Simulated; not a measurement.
## Al: lifting an adatom of Se

Al, Fm-3m, a = 3.983 Å. The program: PBE+D3(BJ), PAW, 420 eV, Γ-centred 6×6×1 mesh on 17 atoms, Gaussian smearing 0.10 eV; no spin polarisation. One Se atom per 2×2 cell of the (111) face (slab of 4 planes, Al on top, held rigid) is raised along the normal at one place in the plane; the height is over the top plane, neighbouring adatoms stand 5.63 Å apart, and y is the energy over the lowest row.

| height (Å) | y (eV) | force (eV/Å) |
| --- | --- | --- |
| 1.34 | 2.241 | 9.61 |
| 1.59 | 0.561 | 4.14 |
| 1.89 | 0.000 | 0.00 |
| 2.19 | 0.355 | -2.09 |
| 2.59 | 1.421 | -2.95 |
| 3.09 | 2.825 | -2.44 |
| 3.89 | ? | ? |
| 4.89 | 4.852 | -0.31 |

Problem. Fit a Morse curve y = D[1 − e^(−α(z − z0))]² to the other rows, give the force constant, and predict the missing row.

Solution. Least squares gives D = 5.416 eV, α = 0.9861 1/Å, z0 = 1.847 Å; the force constant is 2Dα² = 10.53 eV/Å². At z = 3.89: e^(−α(z − z0)) = 0.1334, y = 4.068 eV and the force −2Dα e(1 − e) = -1.23 eV/Å (computed -1.08). The run gave 4.198 eV, so the fit is 0.130 eV too low, within twice the rms miss on the fitted rows (0.076 eV). D is the plateau of the fit; the highest row has reached 90 % of it, and without spin the far atom lies too high, so D overstates the binding.

D is per atom of a whole layer, whose work function moves by 2.1 eV on lifting as it takes charge, so it isn't the binding of a lone atom.

Cost: 8 runs of about 6.2 core-minutes in all, on Arm Neoverse V1 (shared hosts).